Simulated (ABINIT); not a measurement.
GdAlO3:

```
Gd Al O
1.0
     3.73533    0.00000    0.00000
     0.00000    3.73533    0.00000
     0.00000    0.00000    3.73533
Gd Al O
1 1 3
Cartesian
  0.0000 0.0000 0.0000
  1.8677 1.8677 1.8677
  1.8677 1.8677 0.0000
  1.8677 0.0000 1.8677
  0.0000 1.8677 1.8677
```

The cell comes from a database or a generator and needn't be the stable form of this composition.

| Item | Value |
| --- | --- |
| Program | ABINIT 10.8.3 (patched build) |
| Task | relaxation of cell and atoms |
| Functional | LDA |
| Potentials or basis | JTH PAW LDA v2.0 |
| Cutoff | 626 eV |
| k mesh | 5 × 5 × 5 |
| Occupations | fermi-dirac, width 0.05 eV |
| Spin | collinear spin, ferromagnetic start |
| Starting moments | [7.0, 0.0, 0.0, 0.0, 0.0] μB |

At the start: pressure -11.4 GPa; volume 10.42 Å³/atom.

**Question.** Where does the relaxation end?

**Answer.** Over 5 steps the energy falls by 21.0 meV/atom and the volume is 9.86 Å³/atom (-5.4 %); space group Pm-3m (No. 221, to 0.05 Å); moment 7.00 μB per cell.

The path:
| step | energy change (eV) | largest force (eV/Å) | pressure (GPa) | volume (Å³) |
| --- | --- | --- | --- | --- |
| 1 | 0.0000 | 0.0000 | -11.45 | 52.12 |
| 2 | -0.0908 | 0.0000 | -4.48 | 50.31 |
| 3 | -0.1050 | 0.0000 | 0.36 | 49.24 |
| 4 | -0.1051 | 0.0000 | -0.01 | 49.32 |
| 5 | -0.1051 | 0.0000 | 0.00 | 49.31 |

Final structure:
```cif
data_structure
_symmetry_space_group_name_H-M 'P 1'
_symmetry_Int_Tables_number 1
_cell_length_a 3.6671
_cell_length_b 3.6671
_cell_length_c 3.6671
_cell_angle_alpha 90.000
_cell_angle_beta 90.000
_cell_angle_gamma 90.000
_cell_volume 49.31
loop_
_atom_site_label
_atom_site_type_symbol
_atom_site_fract_x
_atom_site_fract_y
_atom_site_fract_z
_atom_site_occupancy
Gd1 Gd 0.00000 0.00000 0.00000 1
Al1 Al 0.50000 0.50000 0.50000 1
O1 O 0.50000 0.50000 0.00000 1
O2 O 0.50000 0.00000 0.50000 1
O3 O 0.00000 0.50000 0.50000 1
```

Caveat: a cell with one magnetic atom can't hold antiferromagnetic order, which such compounds often take; without U or exact exchange the f levels are misplaced, which can close gaps and shift moments and volumes.

Time and hardware: the LDA cell relaxation behind this (5 atoms in its input) took 3.5 min (wall time) on one thread of AMD EPYC 9R45 (Zen 5). The command was `abinit run.abi > log 2>&1`. The host was shared, so the time is rough.
